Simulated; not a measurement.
The system is Si.

```xyz
2
Lattice="-2.3714 2.3714 1.3293 2.3714 -2.3714 1.3293 2.3714 2.3714 -1.3293" Properties=species:S:1:pos:R:3 pbc="T T T"
Si    0.0000    0.0000    1.3293
Si    2.3714    0.0000    0.6646
```

This isn't the form of Si at room conditions, which is diamond.

| Item | Value |
| --- | --- |
| Program | unnamed code |
| Task | relaxation of cell and atoms |
| Functional | PBEsol |
| Potentials or basis | built-in PAW |
| Cutoff | 420 eV (not typed: the program's choice for these potentials) |
| k mesh | 11 × 11 × 11 |
| Occupations | fermi-dirac, width 0.05 eV |
| Spin | no spin polarisation |

At the start: volume 14.95 Å³/atom.

Problem. How do energy, volume and symmetry change on relaxing?

Solution. It ends after 8 steps and the volume is 14.99 Å³/atom (+0.3 %); space group I4_1/amd (No. 141, to 0.05 Å).

Step by step:
| step | energy change (eV) | largest force (eV/Å) | volume (Å³) |
| --- | --- | --- | --- |
| 1 | 0.0000 | 0.0000 | 29.90 |
| 2 | -0.0014 | 0.0000 | 30.00 |
| 3 | -0.0059 | 0.0000 | 30.02 |
| 4 | -0.0084 | 0.0000 | 30.04 |
| 5 | -0.0087 | 0.0000 | 29.94 |
| 6 | -0.0087 | 0.0000 | 29.98 |
| 7 | -0.0087 | 0.0000 | 29.98 |
| 8 | -0.0088 | 0.0000 | 29.98 |

Final structure:
```yaml
crystal:
  lattice:
    - [-2.40768, 2.40768, 1.29307]
    - [2.40768, -2.40768, 1.29307]
    - [2.40768, 2.40768, -1.29307]
  atoms:
    - { symbol: Si, position: [0.50000, 0.50000, 0.00000] }
    - { symbol: Si, position: [0.25000, 0.75000, 0.50000] }
```

Caveat: the plane-wave basis is chosen anew once the cell has moved, so the energies of steps on either side of that aren't comparable; the PAW data sets come from PBE, with cores solved anew for the run's functional, which leaves a small shift of forces and pressure.

Cost: the PBEsol cell relaxation behind this (2 atoms in its input) took 3.1 s on 2 threads of AMD EPYC 9R45 (Zen 5), with a peak memory of 0.4 GiB. Launch command: `dft run input.yaml --threads 2 --pin off --max-ram 5632MiB --backend cpu --events-out ev --progress --plain --runs-dir out`. The host was shared, and the program was a development build.
